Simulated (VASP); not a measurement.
The system is InPt3 (Yixunite).

```
Pt In
1.0
     3.98800    0.00000    0.00000
     0.00000    3.98800    0.00000
     0.00000    0.00000    3.98800
Pt In
3 1
Direct
  0.50000 0.00000 0.50000
  0.00000 0.50000 0.50000
  0.50000 0.50000 0.00000
  0.00000 0.00000 0.00000
```

- Program: VASP 6.6.1
- Task: single point
- Functional: PBEsol
- Potentials or basis: VASP PAW PBE potentials, release 64 (Pt, In_d)
- Cutoff: 520 eV
- k mesh: 7 × 7 × 7
- Occupations: fermi-dirac, width 0.05 eV
- Spin: no spin polarisation

On this cell: pressure 0.8 GPa; largest force zero by symmetry; band gap on the k mesh none (metal or under the smearing width).

The same run follows on a disturbed copy (atoms moved at random, drawn with an rms of 0.05 Å):

```
Pt In
1.0
     3.98800    0.00000    0.00000
     0.00000    3.98800    0.00000
     0.00000    0.00000    3.98800
Pt In
3 1
Direct
  0.50603 0.98981 0.50909
  0.99686 0.49858 0.50899
  0.50158 0.50042 0.00604
  0.00379 0.99800 0.98825
```

**Question.** What changes?

**Answer.** The energy (extrapolated to zero smearing) moves by +11.1 meV/atom; pressure 1.3 GPa; largest force 0.730 eV/Å; band gap on the k mesh none (metal or under the smearing width).

Forces in eV/Å, atoms in the order of the input:
```
Pt  -0.238  0.412 -0.493
Pt   0.289 -0.238 -0.489
Pt  -0.101 -0.290  0.262
In   0.049  0.115  0.720
```

Stress tensor (GPa, compression positive):
```
 1.27 -0.11  0.06
-0.11  1.32 -0.02
 0.06 -0.02  1.29
```

Caveats: the PAW data sets were made with another functional, which shifts forces and pressure a little.

Of two timed runs behind this (PBEsol single point; inputs of 4 atoms), the shorter took 47 s of wall time and the longer 5 min, on one MPI rank of Intel Xeon Platinum 8259CL (Skylake/Cascade Lake). Launch command: `mpirun -np 1 vasp_std > vasp.out`. The hosts were shared, so the times are rough.
